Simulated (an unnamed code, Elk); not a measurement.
## Field gradients against strain in AgBr

```yaml
crystal:
  lattice:
    - [0.00000, 2.88605, 2.88605]
    - [2.88605, 0.00000, 2.88605]
    - [2.88605, 2.88605, 0.00000]
  atoms:
    - { symbol: Ag, position: [0.50000, 0.50000, 0.50000] }
    - { symbol: Br, position: [0.00000, 0.00000, 0.00000] }
```

Atom numbers follow the list: Ag1, Br2.

The cell is COD entry 9011682, as deposited and not checked against the literature; nothing was relaxed.

All numbers below come from DFT, PBE, all-electron APW+lo, Dirac cores, scalar-relativistic bands (Elk 11.2.3 with local patches).

Settings: a Γ-centred 7×7×7 k mesh, Fermi–Dirac smearing of 0.0136 eV, R·Kmax = 8 on the mean sphere radius, lmax = 10, no spin polarisation; the unnamed code's LAPW agrees with Elk's plain run of this crystal within 0.15 eV in the gap (where the two part, Elk's levels and gaps are left out).

The strain is applied along the Cartesian axes of the cell as listed (the other components stay zero). Fractional coordinates are held (clamped ions).

The columns are Cartesian components of the electric field gradient at the nuclei, in 10²¹ V/m².

No spin–orbit coupling: at heavy atoms the gradients can be off by tens of per cent for that reason.

Only quantities that a quadratic follows smoothly over the whole series are listed; rougher ones are left out.

```tsv
εzz	Vzz at Ag1	Vzz at Br2
-0.0300	-1.57	3.02
-0.0200	-1.02	1.99
0.0000	0.00	0.00
0.0200	0.95	-1.98
0.0300	1.39	-2.92
```

(1) Fit the series and give the gradient–strain slopes.

(2) One run, at εzz = -0.0100, is withheld. Predict its row.

Answers

(1) Least-squares fits y = p0 + p1 x + p2 x² to the rows give Vzz at Ag1: p1 = 49.3, p2 = -100; Vzz at Br2: p1 = -99.1, p2 = 63. The slopes p1 are in 10²¹ V/m² per unit strain, for clamped ions.

(2) The fits give -0.50, 0.99; the run gave -0.49, 0.98.

Wall time of the runs with 2 atoms in the input: unnamed code, 16 s on one thread of Arm Neoverse V1. The hosts were shared, so the times are rough. The unnamed code was a development build.
